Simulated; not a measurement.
Epitaxial strain in TiFe: moduli and critical thickness

Theory: DFT PBEsol, scalar-relativistic, plane waves, PAW. Run with 420 eV cutoff, 18×18×18 k-mesh, Gaussian smearing of 0.10 eV, no spin polarisation.

The relaxed crystal:

```
Ti Fe
1.0
     2.91635    0.00000    0.00000
     0.00000    2.91635    0.00000
     0.00000    0.00000    2.91635
Ti Fe
1 1
Direct
  0.50000 0.50000 0.50000
  0.00000 0.00000 0.00000
```

The a-b plane is strained alike in both directions, as on a substrate, while c and the atoms relax within the symmetry that the strain leaves. Stress is positive in compression; energies are free energies at the smearing used, per atom. In a metal the modulus and the response of c depend on the k mesh and the smearing, and in simple metals such as Al they can be off by tens of per cent.

```csv
strain (%),c (Å),σ in plane (GPa),ΔE (meV/atom)
-3.0,2.9687,15.17,34.05
-2.0,2.9495,9.87,14.90
-1.0,2.9322,4.80,3.67
+0.0,2.9163,0.00,0.00
+1.0,2.9019,-4.53,3.56
+2.0,2.8883,-8.77,13.98
+3.0,2.8753,-12.67,30.84
```

Problem. Get the biaxial modulus twice, from the stresses and from the energies of the innermost pair.

Solution. From stress: M = −Δσ/Δε = (4.80 − (-4.53)) / 0.020 = 467 GPa. Two in-plane directions each store σε/2, so the energy density is Mε²: M = (mean ΔE)/(V ε²) = 3.61 meV / (12.402 Å³ × 0.010²) × 0.16022 GPa Å³/meV = 467 GPa. The two agree.

Problem. How well does Mε², with M from the stresses, predict the outermost points?

Solution. 32.5 meV predicted against 34.0 computed at -3.0 %; 32.5 meV predicted against 30.8 computed at +3.0 %. The departures hold terms beyond second order and the noise of the energies.

Problem. How does c respond, and up to what thickness can a film with 1 % or 2 % misfit stay coherent on a thick substrate?

Solution. c answers with ε_c = −0.52 ε. In an isotropic solid that ratio is 2ν/(1 − ν), so ν = r/(2 + r) = 0.21. A film of thickness h stores Mε²h per area, 46.7 mJ/m² per nm at 1 %. The Matthews–Blakeslee balance for pure edge misfit dislocations, h = b/(8πf(1 + ν)) × (ln(h/b) + 1), with b taken as the in-plane vector a = 2.92 Å, solved by iteration, gives 3.3 nm at f = 1 % and 1.1 nm at 2 %. This is an isotropic estimate in which the moduli cancel; the real Burgers vector, glide system, anisotropy and slow kinetics can shift it by a factor of a few, mostly upward.

Wall times with 2 atoms in the input, where recorded: PBEsol single point, 5 s on one thread of Arm Neoverse V1; PBEsol cell relaxation (6 runs), 34 to 52 s each on one thread of Arm Neoverse V2. Launch command: `dft run input.yaml --threads 1 --pin off --max-ram 2560MiB --backend cpu --events-out ev --progress --plain --runs-dir out`. The times give a sense of scale, and aren't a controlled comparison. The hosts were shared with other jobs. The program was a development build.
